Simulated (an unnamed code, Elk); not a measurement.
**Tl: computed DOS**

```xyz
1
Lattice="-1.9410 1.9410 1.9410 1.9410 -1.9410 1.9410 1.9410 1.9410 -1.9410" Properties=species:S:1:pos:R:3 pbc="T T T"
Tl    0.0000    0.0000    0.0000
```

The cell is COD entry 9008555, as deposited and not checked against the literature; nothing was relaxed.

Spin–orbit coupling is left out, though it moves levels of the heavy atoms by tenths of an eV or more.

The calculation used DFT, PBE, all-electron APW+lo, Dirac cores, scalar-relativistic bands (Elk 11.2.3 with local patches).

Sampling and basis: a Γ-centred 10×10×10 k mesh, Fermi–Dirac smearing of 0.0272 eV, R·Kmax = 8 on the mean sphere radius, lmax = 10, no spin polarisation; the unnamed code's LAPW agrees with Elk's plain run of this crystal in finding no gap (where the two part, Elk's levels and gaps are left out).

States per eV and cell, averaged over 0.6 eV, from -9.6 to 5.9 eV, with energies (bin centres) from the Fermi level; empty bins are left out. The partial columns, the largest 3 alone, are parts inside the muffin-tin spheres by angular momentum, or the part between the spheres (interstitial), summed over atoms of an element.

```json
{"E (eV)": "-9.4", "total": "0.08", "interstitial": "0.03", "Tl p": "0.00", "Tl s": "0.05"}
{"E (eV)": "-8.8", "total": "0.15", "interstitial": "0.06", "Tl p": "0.00", "Tl s": "0.08"}
{"E (eV)": "-8.2", "total": "0.20", "interstitial": "0.08", "Tl p": "0.01", "Tl s": "0.11"}
{"E (eV)": "-7.6", "total": "0.23", "interstitial": "0.09", "Tl p": "0.01", "Tl s": "0.13"}
{"E (eV)": "-7.1", "total": "0.28", "interstitial": "0.10", "Tl p": "0.02", "Tl s": "0.15"}
{"E (eV)": "-6.5", "total": "0.32", "interstitial": "0.11", "Tl p": "0.02", "Tl s": "0.18"}
{"E (eV)": "-5.9", "total": "0.40", "interstitial": "0.13", "Tl p": "0.02", "Tl s": "0.23"}
{"E (eV)": "-5.3", "total": "0.58", "interstitial": "0.17", "Tl p": "0.03", "Tl s": "0.36"}
{"E (eV)": "-4.8", "total": "0.67", "interstitial": "0.17", "Tl p": "0.02", "Tl s": "0.45"}
{"E (eV)": "-4.2", "total": "0.32", "interstitial": "0.08", "Tl p": "0.01", "Tl s": "0.22"}
{"E (eV)": "-3.6", "total": "0.12", "interstitial": "0.03", "Tl p": "0.01", "Tl s": "0.08"}
{"E (eV)": "-3.0", "total": "0.06", "interstitial": "0.01", "Tl p": "0.00", "Tl s": "0.04"}
{"E (eV)": "-2.4", "total": "0.04", "interstitial": "0.01", "Tl p": "0.01", "Tl s": "0.02"}
{"E (eV)": "-1.9", "total": "0.17", "interstitial": "0.09", "Tl p": "0.06", "Tl s": "0.01"}
{"E (eV)": "-1.3", "total": "0.38", "interstitial": "0.20", "Tl p": "0.15", "Tl s": "0.02"}
{"E (eV)": "-0.7", "total": "0.67", "interstitial": "0.33", "Tl p": "0.26", "Tl s": "0.05"}
{"E (eV)": "-0.1", "total": "0.53", "interstitial": "0.25", "Tl p": "0.20", "Tl s": "0.05"}
{"E (eV)": "0.5", "total": "0.42", "interstitial": "0.20", "Tl p": "0.16", "Tl s": "0.05"}
{"E (eV)": "1.0", "total": "0.47", "interstitial": "0.22", "Tl p": "0.18", "Tl s": "0.05"}
{"E (eV)": "1.6", "total": "0.52", "interstitial": "0.24", "Tl p": "0.21", "Tl s": "0.04"}
{"E (eV)": "2.2", "total": "0.58", "interstitial": "0.27", "Tl p": "0.24", "Tl s": "0.03"}
{"E (eV)": "2.8", "total": "0.58", "interstitial": "0.26", "Tl p": "0.24", "Tl s": "0.03"}
{"E (eV)": "3.3", "total": "0.56", "interstitial": "0.25", "Tl p": "0.24", "Tl s": "0.03"}
{"E (eV)": "3.9", "total": "0.59", "interstitial": "0.26", "Tl p": "0.26", "Tl s": "0.03"}
{"E (eV)": "4.5", "total": "0.59", "interstitial": "0.26", "Tl p": "0.26", "Tl s": "0.03"}
{"E (eV)": "5.1", "total": "0.63", "interstitial": "0.27", "Tl p": "0.29", "Tl s": "0.02"}
{"E (eV)": "5.7", "total": "0.63", "interstitial": "0.27", "Tl p": "0.28", "Tl s": "0.02"}
```

Q: Which of the resolved shells contributes most within 0.3 eV of the Fermi level?

A: Tl p, with 39 % of all states there; Tl s follows with 11 %.

Wall-clock: unnamed code, 12 s on one thread (processor not recorded). The unnamed code was a development build.
